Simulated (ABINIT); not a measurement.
The system is ScAs.

```
CELL_PARAMETERS angstrom
0.00000 2.73200 2.73200
2.73200 0.00000 2.73200
2.73200 2.73200 0.00000
ATOMIC_POSITIONS crystal
As 0.50000 0.50000 0.50000
Sc 0.00000 0.00000 0.00000
```

Base run:

* Program: ABINIT 10.8.3 (patched build)
* Functional: rPW86PBE
* Potentials or basis: JTH PAW PBE v2.0
* Cutoff: 408 eV
* k mesh: 8 × 8 × 8
* Occupations: fermi-dirac, width 0.05 eV
* Spin: spin-orbit coupling, no magnetisation

Its results: band gap on the k mesh none (metal or under the smearing width); pressure 4.5 GPa.

Question: The run is repeated on the same cell with these changes: functional from rPW86PBE to SOGGA. What comes out?

Answer: Band gap on the k mesh none (metal or under the smearing width); pressure -3.3 GPa.

Caveats: the PAW data sets were made with another functional, which shifts forces and pressure a little.

Of two timed runs behind this (inputs of 2 atoms), the shorter took 6.9 min of wall time and the longer 7.3 min, on one thread of Arm Neoverse N1 or Arm Neoverse V1. The hosts were shared with other jobs.
